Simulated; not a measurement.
SiC (Moissanite 3C): the effect of functional

The system is SiC (Moissanite 3C).

```
CELL_PARAMETERS angstrom
0.00000 2.17900 2.17900
2.17900 0.00000 2.17900
2.17900 2.17900 0.00000
ATOMIC_POSITIONS crystal
Si 0.00000 0.00000 0.00000
C 0.75000 0.75000 0.75000
```

Alike in all runs:

- Program: an electronic-structure code
- Task: single point
- Potentials or basis: all-electron PAW datasets made for the crystal
- k mesh: 6 × 6 × 6
- Occupations: fermi-dirac, width 0.05 eV
- Spin: no spin polarisation

```tsv
functional	cutoff	gap on the mesh (eV)	pressure (GPa)
PBE	340 eV (chosen from the basis error)	1.35	3.3
HSE06	430 eV (chosen from the basis error)	?	?
PBE0	430 eV (chosen from the basis error)	2.95	-1.6
```

Problem. What does the run with functional HSE06 give?

Solution. gap on the mesh 2.23 eV; pressure -1.4 GPa.

A k mesh can miss the band edges.

The runs don't all hold the same shells in valence.

Wall times with 2 atoms in the input: PBE single point, 4.3 s; PBE0 single point, 2.8 min; HSE06 single point, 2.9 min. They ran on one thread of Arm Neoverse N1. This isn't a like-for-like benchmark. The hosts were shared with other jobs. The program was a development build.
